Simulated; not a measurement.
# Nb2SnC (P6_3/mmc): further runs

One crystal, Nb2SnC, is run at these levels: PBEsol; tasks: relaxation of cell and atoms.

All numbers are computed with an electronic-structure code; they aren't measurements. Logs are shortened: lines on timing, memory, paths and dates and some standing lists are left out, and cuts for length are marked.

## (1) The structure

Symmetry: P6_3/mmc, No. 194, hexagonal system. The conventional cell has a = 3.283 Å, b = 3.283 Å, c = 13.769 Å, α = 90.00°, β = 90.00°, γ = 120.00°. Sn (site symmetry -6m2) is surrounded by 6 Nb at 2.98 Å and 6 Sn at 3.28 Å. Nb (site symmetry 3m) has 3 C at 2.22 Å as nearest neighbours. C (site symmetry -3m) has 6 Nb at 2.22 Å as nearest neighbours.

The cell comes from a database or a generator and needn't be the stable form of this composition.

## (2) Relaxation of cell and atoms, PBEsol

Contents of input.yaml:

```yaml
crystal:
  lattice:
    - [3.2832070688, 0.0, 0.0]
    - [-1.6416035344, 2.8433407275, 0.0]
    - [0.0, 0.0, 13.76861158]
  atoms:
    - { symbol: Sn, position: [0.6666666667, 0.3333333333, 0.25] }
    - { symbol: Sn, position: [0.3333333333, 0.6666666667, 0.75] }
    - { symbol: Nb, position: [0.6666666667, 0.3333333333, 0.91668429] }
    - { symbol: Nb, position: [0.6666666667, 0.3333333333, 0.58331571] }
    - { symbol: Nb, position: [0.3333333333, 0.6666666667, 0.41668429] }
    - { symbol: Nb, position: [0.3333333333, 0.6666666667, 0.08331571] }
    - { symbol: C, position: [0.0, 0.0, 0.5] }
    - { symbol: C, position: [0.0, 0.0, 0.0] }
hamiltonian:
  xc: pbesol
  pseudopotentials: { kind: paw }
kpoints:
  mp_grid: { grid: [9, 9, 2] }
scf:
  occupations: { method: fermi_dirac, width: 0.05 }
output:
  forces: true
  stress: true
  eigenvalues: true
relax:
  f_tol: 0.01
  max_steps: 40
  cell: { stress_tol: 0.05 }
```

Potentials or basis: built-in PAW.

Run with:

```console
dft run input.yaml --threads 4 --pin off --max-ram 11264MiB --backend cpu --events-out ev --progress --plain --runs-dir out
```

The log of the run:

```text
Warning: RAYON_NUM_THREADS=4 ignored (pool sized by the plan → 4); use --threads N
Engine: dft, aarch64-unknown-linux-gnu
Pseudopotentials: kind: paw
Pseudopotential: Sn, paw, valence charge 14, recommended cutoff 420 eV (normal), Sn.paw
Pseudopotential: Nb, paw, valence charge 13, recommended cutoff 420 eV (normal), Nb.paw
Pseudopotential: C, paw, valence charge 4, recommended cutoff 420 eV (normal), C.paw
Functional definition: PBEsol
  exchange = pbesol_x
  correlation = pbesol_c
Crystal: 8 atoms, lattice volume = 128.534 Å³
Basis set: ecut = 420 eV, 2567 PW (Γ), exchange–correlation on 48×48×192 points (8 copies of the dense FFT grid, shifted against one another)
Bands: 53, of which v1, the nominal top of the filled ones, is band 44 counted from 1 (43 counted from 0)
Symmetry: 24 space group operations
Space group: P63/mmc (ITA 194), of the structure as read, at distance tolerance 5.0e-5 Å
k-points: 24 of 162
Non-local potential: Sn, projectors of the file, l = 0: 2, l = 1: 2, l = 2: 2, l = 3: 2
Non-local potential: Nb, projectors of the file, l = 0: 3, l = 1: 2, l = 2: 2, l = 3: 1
Non-local potential: C, projectors of the file, l = 0: 2, l = 1: 2, l = 2: 1
PAW form: soft (Blöchl's): semilocal exchange-correlation on the pseudo side does not see the compensation charge
PAW frozen core: Sn, regenerated for the run's functional, and the local potential with it (the file was generated under x = pbe(κ = 0.804, μ = 0.2195149727645171), c = pbe(β = 0.06672455060314922))
PAW frozen core: Nb, regenerated for the run's functional, and the local potential with it (the file was generated under x = pbe(κ = 0.804, μ = 0.2195149727645171), c = pbe(β = 0.06672455060314922))
PAW frozen core: C, regenerated for the run's functional, and the local potential with it (the file was generated under x = pbe(κ = 0.804, μ = 0.2195149727645171), c = pbe(β = 0.06672455060314922))
PAW one-centre angular grid: Sn, 590 points (default); XC on 64 Gauss nodes
PAW one-centre angular grid: Nb, 590 points (default); XC on 64 Gauss nodes
PAW one-centre angular grid: C, 110 points (default); XC on 64 Gauss nodes
Initial density: superposition of atomic densities (neutral atoms: chi_scale 0, normalization atom), corrected by the library's trained network
Initial wavefunctions: pseudopotential atomic-orbital guess
Functional: x = pbesol(κ = 0.804, μ = 0.12345679012345678), c = pbesol(β = 0.046)
SCF iter   1: F=—  HF=-30378.861118 eV  |F-HF|=—  |Δ(HF+E_count)|=         —  Δρ=5.94e-3  dr2=4.11e-2  ethr=1.77e-3  ⟨swp⟩=6.3  Hψ=4815  notcnv=0  defer=1
preconditioner: auto → Kerker (q_TF=auto, 2.561 Å⁻¹)  [metal: Δε(μ)=0.033 eV  Ē_g=12.277 eV  σ=0.050 eV  W_gap=0.16  n_scr=40 (ndim 8)  ℏωp=24.5 eV  f_vac=0.000  D(μ)=4.21/eV (n_scr^D=40)]
SCF iter   2: F=—  HF=-30378.854882 eV  |F-HF|=—  |Δ(HF+E_count)|=   6.24e-3  Δρ=2.97e-3  dr2=9.39e-3  ethr=4.67e-5  ⟨swp⟩=2.0  Hψ=1679  notcnv=0  defer=6
SCF iter   3: F=—  HF=-30378.853066 eV  |F-HF|=—  |Δ(HF+E_count)|=   1.82e-3  Δρ=4.86e-4  dr2=2.51e-4  ethr=1.07e-5  ⟨swp⟩=2.0  Hψ=1653  notcnv=0  defer=6
SCF iter   4: F=—  HF=-30378.853029 eV  |F-HF|=—  |Δ(HF+E_count)|=   3.71e-5  Δρ=7.52e-5  dr2=8.84e-6  ethr=2.85e-7  ⟨swp⟩=2.0  Hψ=1632  notcnv=0  defer=6
SCF iter   5: F=—  HF=-30378.853036 eV  |F-HF|=—  |Δ(HF+E_count)|=   7.23e-6  Δρ=1.37e-5  dr2=2.96e-7  ethr=1.00e-8  ⟨swp⟩=2.0  Hψ=1905  notcnv=0  defer=6
SCF iter   6: F=-30378.853036 eV  HF=-30378.853036 eV  |F-HF|=2.12e-8  |Δ(HF+E_count)|=   9.82e-8  Δρ=4.05e-6  dr2=2.50e-8  ethr=1.14e-10  ⟨swp⟩=9.5  Hψ=4873  notcnv=0
SCF 1 converged in 6 iterations: F = -30378.853036 eV  dr2 = 2.50e-8
relax step   1: F+E_penalty+E_count = -30378.85303567 eV  Δ(F+E_penalty+E_count) = +0.000e0 eV  max|allowed force component| = 5.495e-1 eV/Å  Δτ_max = 0.0000 Å  P = -6.514 GPa  Ω = 128.534 Å³  (6 SCF iters, dr2 threshold 1.00e-7 eV, accepted)
Crystal: 8 atoms, lattice volume = 120.144 Å³
Basis set: ecut = 420 eV, 2409 PW (Γ), exchange–correlation on 48×48×192 points (8 copies of the dense FFT grid, shifted against one another)
Initial density: handed on by an earlier stage of this run
Initial wavefunctions: those handed on with the density
[... 58 lines left out ...]
iter 7 did not close the SCF: its close was put off for the readings that it lacked (scf_convergence_deferred on its scf_iter line)
SCF iter   7: F=-30378.955011 eV  HF=-30378.955011 eV  |F-HF|=7.28e-12  |Δ(HF+E_count)|=  3.64e-12  Δρ=4.92e-9  dr2=7.96e-14  ethr=1.00e-12  ⟨swp⟩=1.0  Hψ=1272  notcnv=0
iter 8 did not close the SCF: its close was put off for the readings that it lacked (scf_convergence_deferred on its scf_iter line)
SCF iter   8: F=-30378.955011 eV  HF=-30378.955011 eV  |F-HF|=3.64e-12  |Δ(HF+E_count)|=  3.64e-12  Δρ=1.31e-9  dr2=9.92e-15  ethr=1.00e-12  ⟨swp⟩=1.0  Hψ=1272  notcnv=0
SCF iter   9: F=-30378.955011 eV  HF=-30378.955011 eV  |F-HF|=0.00e0  |Δ(HF+E_count)|=    0.00e0  Δρ=5.37e-10  dr2=6.82e-16  ethr=1.00e-12  ⟨swp⟩=1.3  Hψ=2660  notcnv=0
SCF 6 converged in 9 iterations: F = -30378.955011 eV  dr2 = 6.82e-16
relax step   6: F+E_penalty+E_count = -30378.95501067 eV  Δ(F+E_penalty+E_count) = +2.359e-3 eV  max|allowed force component| = 1.136e-3 eV/Å  Δτ_max = 0.0000 Å  P = -0.003 GPa  Ω = 124.540 Å³  stress off target by 2.74e-2 GPa  SCF on the basis re-selected at this cell (its energy is not comparable with the rows above)  (9 SCF iters)
basis re-selected at this cell: Δ(F+E_penalty+E_count) = +2.359e-3 eV, ΔP = -0.016 GPa vs the last step (what re-selecting the basis moved, of the pressure what is left beyond the Pulay correction that the steps carried, after the strain that the cell walked since its last selection, with what the two solves' SCF thresholds leave and, on support functions, any second-order correction that the steps lacked; it is no measure of the basis error at this ecutwfc). This SCF's stress stands 2.74e-2 GPa from its target on what of the cell is left free (relax.cell.stress_tol is 5.00e-2 GPa) and its largest allowed force component is 1.14e-3 eV/Å (relax.f_tol is 1.00e-2 eV/Å): within both
SCF converged after 9 iterations
Free energy (F): -30378.955011 eV
Harris-Foulkes:  -30378.955011 eV  (|F-HF|=0.00e0)
Internal energy: -30378.926126 eV  (E = F + TS)
E sigma→0 (E₀):  -30378.940569 eV
Entropy (-TS):   -0.028884 eV (-3.611 meV/atom)
Fermi energy:    16.925794 eV
--- Per-component energies (eV) ---
  E_band       = -296.012389
  E_kinetic    = 2139.036739
  E_local      = -4327.175323  (includes V_loc(G=0)·N_el)
  E_nonlocal   = 476.216534
  E_hartree    = 1873.216154
  E_xc         = -1557.024601
  E_vxc        = -1169.834372  (∫ρ·V_xc dr)
  E_paw        = -20393.483594  (= ΣΔE_a)
  E_vpaw       = -1160.688307  (= ΣTr[D̂ρ^β])
  E_aug_tail   = 0.000031  (compensation charges beyond the density's cutoff)
  E_ewald      = -8591.078782
  E_core_change = 1.366716  (= ΣΔE_core)
  E_smearing   = -0.028884  (= −TS)
  E_closure    = 0.000000  (closes the sum)
  Σ components = -30378.955011   (vs F -30378.955011, Δ=0.00e0)
--- Forces (eV/Å), atoms counted from 1 ---
  atom   1  Sn     0.00000000     0.00000000     0.00000000
  atom   2  Sn     0.00000000    -0.00000000     0.00000000
  atom   3  Nb    -0.00000000     0.00000000     0.00113643
  atom   4  Nb    -0.00000000     0.00000000    -0.00113643
  atom   5  Nb    -0.00000000    -0.00000000     0.00113643
  atom   6  Nb    -0.00000000    -0.00000000    -0.00113643
  atom   7  C     -0.00000000    -0.00000000     0.00000000
  atom   8  C     -0.00000000    -0.00000000     0.00000000
  max |Σ_I F_I| component: 8.33e-17 eV/Å
--- Stress (GPa, compression-positive) ---
        0.009634      -0.000000       0.000000
        0.000000       0.009634       0.000000
        0.000000       0.000000      -0.027428
  P = ⅓ Tr σ = -0.0027 GPa (-0.027 kbar)
--- Band table (eV; the first three rows and the last of 24) ---
  k-point 0: bands = ["-38.1930", "-38.1929", "-38.0670", "-38.0668", "-14.7322", "-14.7241", "-14.0954", "-14.0954", "-14.0953", "-14.0953", "-14.0385", "-14.0289", "-13.9816", "-13.9816", "-13.9815", "-13.9815", "-4.5956", "-4.5956", "-4.5955", "-4.5955", "-4.5136", "-4.5131", "-4.4068", "-4.4068", "-4.4068", "-4.4068", "4.7900", "5.1754", "6.1703", "6.8631", "10.2062", "10.8814", "12.4584", "12.4584", "12.4894", "12.4894", "13.2078", "13.8619", "16.1069", "16.1069", "16.1234", "16.1234", "16.3220", "16.5371", "17.5286", "17.5286", "17.7807", "17.7807", "19.0189", "19.0189", "19.0587", "19.0587", "20.0069"]
  k-point 1: bands = ["-38.1929", "-38.1929", "-38.0669", "-38.0669", "-14.7282", "-14.7282", "-14.0953", "-14.0953", "-14.0953", "-14.0953", "-14.0337", "-14.0337", "-13.9816", "-13.9816", "-13.9816", "-13.9816", "-4.5955", "-4.5955", "-4.5955", "-4.5955", "-4.5133", "-4.5133", "-4.4068", "-4.4068", "-4.4068", "-4.4068", "4.9469", "4.9469", "6.5411", "6.5411", "10.5334", "10.5334", "12.4737", "12.4737", "12.4737", "12.4737", "13.5458", "13.5458", "16.1154", "16.1154", "16.1154", "16.1154", "16.4398", "16.4398", "17.6485", "17.6485", "17.6485", "17.6485", "19.0390", "19.0390", "19.0390", "19.0390", "20.0324"]
  k-point 2: bands = ["-38.1834", "-38.1832", "-38.0640", "-38.0638", "-14.7159", "-14.7091", "-14.1920", "-14.1893", "-14.1204", "-14.1202", "-14.0337", "-14.0320", "-14.0092", "-14.0041", "-13.9848", "-13.9846", "-4.6012", "-4.6011", "-4.5709", "-4.5708", "-4.4968", "-4.4963", "-4.4202", "-4.4197", "-4.4099", "-4.4099", "4.9981", "5.3142", "6.3993", "6.9463", "10.5093", "11.1454", "11.8929", "12.3120", "12.5492", "12.5755", "13.7300", "13.9102", "15.6817", "15.7569", "16.2135", "16.2633", "16.3079", "16.5369", "16.8769", "17.4210", "17.4554", "17.7379", "19.0778", "19.1450", "19.1539", "19.2430", "20.6005"]
  k-point 23: bands = ["-38.0690", "-38.0690", "-38.0689", "-38.0689", "-14.5817", "-14.5817", "-14.5687", "-14.5687", "-14.5678", "-14.5678", "-14.2541", "-14.2541", "-14.0891", "-14.0891", "-14.0886", "-14.0886", "-4.5022", "-4.5022", "-4.4961", "-4.4961", "-4.4877", "-4.4877", "-4.4793", "-4.4793", "-4.3687", "-4.3687", "6.0435", "6.0435", "10.6697", "10.6697", "11.8310", "11.8310", "12.2671", "12.2671", "12.8333", "12.8333", "13.4869", "13.4869", "13.7188", "13.7188", "14.4034", "14.4034", "15.9013", "15.9013", "16.6933", "16.6933", "18.1753", "18.1753", "18.6193", "18.6193", "19.0429", "19.0429", "20.2150"]
--- Relaxed structure (5 steps of the walk, 5 accepted, 1 SCFs on fresh bases) ---
  F+E_penalty+E_count = -30378.95501067 eV   max|allowed force component| = 1.136e-3 eV/Å   (the final SCF, on the basis selected at the relaxed cell)
  cell:  # Å, volume = 124.5395 Å³
    - [3.2329402297598895, 0.0, 0.0]
    - [-1.6164701148799447, 2.799808367888764, 0.0]
    - [0.0, 0.0, 13.75882005703086]
  atoms:
    - { symbol: Sn, position: [0.6666666666666666, 0.3333333333333333, 0.24999999999999997] }
    - { symbol: Sn, position: [0.3333333333333333, 0.6666666666666666, 0.75] }
    - { symbol: Nb, position: [0.6666666666666666, 0.3333333333333333, 0.9174845381661452] }
    - { symbol: Nb, position: [0.6666666666666666, 0.3333333333333333, 0.5825154618338549] }
    - { symbol: Nb, position: [0.3333333333333333, 0.6666666666666666, 0.4174845381661451] }
    - { symbol: Nb, position: [0.3333333333333333, 0.6666666666666666, 0.08251546183385486] }
    - { symbol: C, position: [-2.1904207716764083e-34, 1.0001460275311165e-34, 0.49999999999999994] }
    - { symbol: C, position: [-6.366716782750496e-35, -1.1465518834130919e-35, -2.0981744599268112e-35] }
```

Wall time 15 s (4 threads of Arm Neoverse V2, shared host); peak memory 0.57 GiB.

Results:

```yaml
Free_energy: -30378.9550 eV
Relaxed_volume: 15.57 Å³/atom
Relaxed_cell: a = 3.233 Å, b = 3.233 Å, c = 13.759 Å, α = 90.00°, β = 90.00°, γ = 120.00°
Space_group_after_relaxing_to_0.05_Å: P6_3/mmc (No. 194)
Energy_gained_by_relaxing: 12.7 meV/atom
Ionic_steps: 6
Pressure_after_relaxing: 0.0 GPa
Band_gap_on_the_k_mesh: none (metal or under the smearing width)
```

Step by step:
```csv
step,energy change (eV),largest force (eV/Å),volume (Å³)
1,0.0000,0.5495,128.53
2,-0.0151,0.1620,120.14
3,-0.1036,0.0613,124.68
4,-0.1038,0.0517,124.65
5,-0.1043,0.0012,124.54
6,-0.1020,0.0011,124.54
```

Final structure:
```yaml
crystal:
  lattice:
    - [3.23294, 0.00000, 0.00000]
    - [-1.61647, 2.79981, 0.00000]
    - [0.00000, 0.00000, 13.75882]
  atoms:
    - { symbol: Sn, position: [0.66667, 0.33333, 0.25000] }
    - { symbol: Sn, position: [0.33333, 0.66667, 0.75000] }
    - { symbol: Nb, position: [0.66667, 0.33333, 0.91748] }
    - { symbol: Nb, position: [0.66667, 0.33333, 0.58252] }
    - { symbol: Nb, position: [0.33333, 0.66667, 0.41748] }
    - { symbol: Nb, position: [0.33333, 0.66667, 0.08252] }
    - { symbol: C, position: [0.00000, 0.00000, 0.50000] }
    - { symbol: C, position: [0.00000, 0.00000, 0.00000] }
```

Caveat: the plane-wave basis is chosen anew once the cell has moved, so the energies of steps on either side of that aren't comparable; the PAW data sets come from PBE, with cores solved anew for the run's functional, which leaves a small shift of forces and pressure.

[end of part 1 of 2]
